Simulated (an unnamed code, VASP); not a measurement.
# InAs: VASP beside the unnamed code

```
CELL_PARAMETERS angstrom
4.31140 0.00000 0.00000
-2.15570 3.73378 0.00000
0.00000 0.00000 7.08879
ATOMIC_POSITIONS crystal
In 0.33333 0.66667 0.00059
In 0.66667 0.33333 0.50059
As 0.33333 0.66667 0.37491
As 0.66667 0.33333 0.87491
```

Measurements of this composition are mostly on another form, of space group No. 216.

Alike in both runs: task relaxation of cell and atoms; functional revPBE; dispersion D3(BJ); k mesh 7 × 7 × 4; occupations fermi-dirac, width 0.05 eV; no spin polarisation.

```csv
,VASP,unnamed code
version,VASP 6.6.1,unnamed code
potentials or method,"VASP PAW PBE potentials, release 64 (In_d, As)",unnamed-code PAW
plane-wave cutoff (eV),600,420
valence electrons in the cell,36,56
```

VASP gave:

```
gap on the k mesh at the Fermi level, each at its own relaxed structure (eV) : none
relaxed volume (Å³/atom)                                                     : 28.28
relaxed cell length with the largest relative difference (Å)                 : 4.298
```

Q: What did the unnamed code give for the same quantities?

A: gap on the k mesh at the Fermi level, each at its own relaxed structure (eV): none; relaxed volume (Å³/atom): 28.24; relaxed cell length with the largest relative difference (Å): 4.294.

A gap of «none» marks a metal or a gap that the smearing closes. The two sets of potentials don't hold the same shells in valence.

Caveats: pairwise dispersion overbinds metals, which lowers pressure and volume; this crystal is a semiconductor, whose small gap the functional closes, so the metal is an error of the method; the PAW data sets were made with another functional, which shifts forces and pressure a little (VASP); the plane-wave basis is chosen anew once the cell has moved, so the energies of steps on either side of that aren't comparable (unnamed code); the PAW data sets come from PBE, with cores solved anew for the run's functional, which leaves a small shift of forces and pressure (unnamed code).

Time and hardware:

|  | VASP | unnamed code |
| --- | --- | --- |
| wall time | not given | 25 s |
| run on | 1 core | 2 threads |
| processor | AMD EPYC 9R45 (Zen 5) | Intel Xeon at 2.5 GHz (Skylake/Cascade Lake) |
| launch command | `mpirun -np 1 vasp_std > vasp.out` | `dft run input.yaml --threads 2 --pin off --max-ram 5632MiB --backend cpu --events-out ev --progress --plain --runs-dir out` |

Each time is that of a single run on a host shared with other jobs, which can slow it. The unnamed code's time covers its whole relaxation, of 4 steps. The unnamed code was a development build.
